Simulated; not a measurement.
## YGa$_{2}$: strain energy, fitted

YGa$_{2}$, P6/mmm, a = 4.166 Å, c = 4.032 Å. The structure is a COD entry; whether it is the stable form wasn't checked. The program: PBEsol, PAW, 420 eV, Γ-centred 12×12×10 mesh on 3 atoms, Gaussian smearing 0.10 eV; no spin polarisation. Series: uniaxial strain along a, with b, c and atoms relaxed; x is the strain in per cent. y is the free energy over the unstrained cell, V0 = 20.195 Å³/atom.

| x (%) | y (meV/atom) |
| --- | --- |
| -4.5 | ? |
| -3.0 | 9.23 |
| -1.5 | 2.18 |
| 0.0 | 0.00 |
| 1.5 | 2.20 |
| 3.0 | 8.55 |

**Question.** Fit y = c2 x² + c3 x³ to the other rows, turn c2 into a modulus, and predict the missing energy.

**Answer.** Least squares on the rows shown. y = 0.98693 x² − 0.012353 x³. In eV per unit strain² c2 is 9.869; this is Young's modulus along the axis (E = ½ Y V0 ε²): 2 × 9.869 × 160.2 / (20.195) = 157 GPa. At x = -4.5 the fit asked for gives 21.11 meV/atom. The run gave 21.71 meV/atom, so the fit is 0.60 meV/atom too low, 2.8 % of the span of the series, against an rms of 0.04 meV/atom on the fitted rows. The row lies outside the fitted range. With a term in x⁴ added, a fit to the same known rows predicts 21.62 meV/atom, so most of the miss is curvature that the known rows already hold.

1 further run of this set didn't finish or converge.

Wall times with 3 atoms in the input, where recorded: PBEsol single point, 9.9 s; PBEsol cell relaxation (5 runs), 85 s to 1.9 min each. They ran on one thread (processor not recorded). This isn't a like-for-like benchmark. The program was a development build.
